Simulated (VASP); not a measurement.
Runs of VASP 6.6.1 on MnAu. Symmetry: Pm-3m, No. 221, cubic system. Conventional cell: a = 3.208 Å, b = 3.208 Å, c = 3.208 Å, α = 90.00°, β = 90.00°, γ = 90.00°. Au (site symmetry m-3m) is surrounded by 8 Mn at 2.78 Å. Mn (site symmetry m-3m) has 8 Au at 2.78 Å as nearest neighbours. The cell comes from a database or a generator and needn't be the stable form of this composition.

| task | level | potentials or basis | spin | U | cell | k mesh | cutoff (eV) | smearing | LDAUTYPE | hund's J | other keys | gap on the mesh (eV) | pressure (GPa) | moment (μB) |
| --- | --- | --- | --- | --- | --- | --- | --- | --- | --- | --- | --- | --- | --- | --- |
| band structure | BLYP+D3 | VASP PAW PBE potentials, release 64 (Au, Mn_pv) | collinear, random start, SOC | - | volume scaled by 0.88 | 6 × 6 × 6 | 520 | methfessel-paxton 0.1 eV | - | - | - | - | 20.3 | 3.85 |
| single point | RPBE | VASP PAW PBE potentials, release 64 (Au_GW, Mn_GW) | collinear, ferromagnetic start | - | as given | 8 × 8 × 8 | 550 | gaussian 0.05 eV | - | - | - | none | (a) | 4.11 |
| band structure | RPBE+U | VASP PAW PBE potentials, release 64 (Au, Mn_pv) | non-collinear, ferromagnetic start, SOC | Au d U = 4 eV, J = 1.0 eV, Mn d U = 3 eV, J = 1.0 eV | as given | 6 × 6 × 6 | 520 | methfessel-paxton 0.1 eV | 2 | 1 | NBANDS = 25 | - | - | 4.43 |
| optical spectrum | revPBE+D2 | VASP PAW PBE potentials, release 64 (Au, Mn) | collinear, ferromagnetic start | - | atoms moved at random, drawn with an rms of 0.02 Å | 8 × 8 × 8 | 500 | methfessel-paxton 0.1 eV | - | - | - | none | -4.6 | 4.10 |

**Question.** Fill in the values left out.

**Answer.** (a) 4.5.

Caveats: the PAW data sets were made with another functional, which shifts forces and pressure a little; the U is typed as a test and isn't derived for this compound (some runs); atom-pairwise D2, TS and ULG terms overbind metals (some runs); spectra need much finer meshes, so this one isn't converged (some runs); independent-particle spectra lack excitons (some runs); the intraband (Drude) part of a metal's response may be missing (some runs); pairwise dispersion overbinds metals, which lowers pressure and volume (some runs).

A k mesh can miss the band edges, and rows without SOC leave out spin-orbit coupling on Au.

A gap of «none» marks a metal or a gap under the smearing width.

The runs don't all hold the same shells in valence.

Timing: 4 timed runs behind this (inputs of 2 atoms) needed 64 s to 15 min of wall time each, on one MPI rank of AMD EPYC 7R13 (Zen 3). For example: RPBE single point, 64 s; RPBE+U band structure with spin-orbit coupling, 4.3 min; BLYP+D3 band structure with spin-orbit coupling, 15 min. Launch command of the longest: `mpirun -np 1 vasp_ncl > vasp.out`. The times give a sense of scale, and aren't a controlled comparison. The hosts were shared, so the times are rough.
